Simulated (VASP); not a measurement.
A run of VASP 6.6.1 is set up as follows.

File run.py:

```python
from ase.calculators.vasp import Vasp
from ase.dft.bandgap import bandgap
from ase.io import read

atoms = read('BaO.cif')
calc = Vasp(
    directory='calc',
    xc='lda',
    pp='LDA',
    setups='recommended',
    pp_version='54',
    prec='Accurate',
    encut=520,
    ediff=1e-06,
    ismear=0,
    sigma=0.1,
    lreal=False,
    lasph=True,
    nelm=100,
    algo='Normal',
    isif=2,
    lwave=False,
    lcharg=False,
    kpts=[8, 8, 8],
    gamma=True,
    nbands=15,
)
atoms.calc = calc

print('energy (eV):', atoms.get_potential_energy())
print('free energy (eV):', atoms.get_potential_energy(force_consistent=True))
print('forces (eV/A):')
print(atoms.get_forces())
print('stress (eV/A^3, Voigt):', atoms.get_stress())
print('Fermi level (eV):', calc.get_fermi_level())
gap, top, bottom = bandgap(calc)
print('band gap (eV):', gap, 'from (spin, k, band)', top, 'to', bottom)
```

BaO.cif

```cif
data_BaO
_cell_length_a 3.88908730
_cell_length_b 3.88908730
_cell_length_c 3.88908730
_cell_angle_alpha 60.00000000
_cell_angle_beta 60.00000000
_cell_angle_gamma 60.00000000
_space_group_name_H-M_alt 'P1'
_space_group_name_Hall 'P 1'
_space_group_IT_number 1
loop_
_space_group_symop_operation_xyz
'x,y,z'
loop_
_atom_site_label
_atom_site_type_symbol
_atom_site_symmetry_multiplicity
_atom_site_Wyckoff_symbol
_atom_site_fract_x
_atom_site_fract_y
_atom_site_fract_z
_atom_site_occupancy
Ba1 Ba 1 a 0.0000000000 0.0000000000 0.0000000000 1
O1 O 1 a 0.5000000000 0.5000000000 0.5000000000 1
```

Potentials or basis: VASP PAW LDA potentials, release 54 (Ba_sv, O).

The run is started by

```console
$ python run.py
```

Question: What does it give for the band gap on the k mesh?

Answer: 1.75 eV, direct.

Question: Predict the pressure.

Answer: -0.9 GPa.

Caveat: spin-orbit coupling is left out, which moves the levels of the heavy elements. A k mesh can miss the band edges.

The LDA single point behind this (2 atoms in its input) took 27 s on one MPI rank of Intel Xeon Platinum 8559C (Emerald Rapids). The host was shared with other jobs, which can slow a run.
